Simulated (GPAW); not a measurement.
Cu2O (Cuprite):

```xyz
6
Lattice="4.2600 0.0000 0.0000 0.0000 4.2600 0.0000 0.0000 0.0000 4.2600" Properties=species:S:1:pos:R:3 pbc="T T T"
Cu    3.1950    1.0650    3.1950
Cu    3.1950    3.1950    1.0650
Cu    1.0650    3.1950    3.1950
Cu    1.0650    1.0650    1.0650
O     2.1300    2.1300    2.1300
O     0.0000    0.0000    0.0000
```

| Property | Result |
| --- | --- |
| Program | GPAW 26.7.0 |
| Task | relaxation of cell and atoms |
| Functional | revPBE |
| Potentials or basis | the program's PAW data sets (release 1.2.1) made for this functional |
| Cutoff | 800 eV |
| Basis | pw |
| k mesh | 6 × 6 × 6 |
| Occupations | fermi-dirac, width 0.05 eV |
| Spin | no spin polarisation |

At the start: pressure 8.9 GPa; volume 12.88 Å³/atom.

Task: How do energy, volume and symmetry change on relaxing?

Result: Over 4 steps the energy falls by 29.2 meV/atom and the volume is 13.86 Å³/atom (+7.6 %); space group Pn-3m (No. 224, to 0.05 Å).

Step by step:
| step | energy change (eV) | largest force (eV/Å) | pressure (GPa) | volume (Å³) |
| --- | --- | --- | --- | --- |
| 1 | 0.0000 | 0.0000 | 8.90 | 77.31 |
| 2 | -0.0228 | 0.0000 | 8.18 | 77.70 |
| 3 | -0.1725 | 0.0000 | 0.65 | 82.68 |
| 4 | -0.1751 | 0.0000 | 0.06 | 83.15 |

Final structure:
```cif
data_structure
_symmetry_space_group_name_H-M 'P 1'
_symmetry_Int_Tables_number 1
_cell_length_a 4.3647
_cell_length_b 4.3647
_cell_length_c 4.3647
_cell_angle_alpha 90.000
_cell_angle_beta 90.000
_cell_angle_gamma 90.000
_cell_volume 83.15
loop_
_atom_site_label
_atom_site_type_symbol
_atom_site_fract_x
_atom_site_fract_y
_atom_site_fract_z
_atom_site_occupancy
Cu1 Cu 0.75000 0.25000 0.75000 1
Cu2 Cu 0.75000 0.75000 0.25000 1
Cu3 Cu 0.25000 0.75000 0.75000 1
Cu4 Cu 0.25000 0.25000 0.25000 1
O1 O 0.50000 0.50000 0.50000 1
O2 O 0.00000 0.00000 0.00000 1
```

Caveat: with these Cu and Au data sets, volumes or pressures lay over 1.5 % or 2 GPa off other programs in two to four cells of ten; the real-space grid changes only in steps as the cell moves.

Timing: the revPBE cell relaxation behind this (6 atoms in its input) needed 5.6 min of wall time on one thread of Arm Neoverse V2. The host was shared with other jobs.
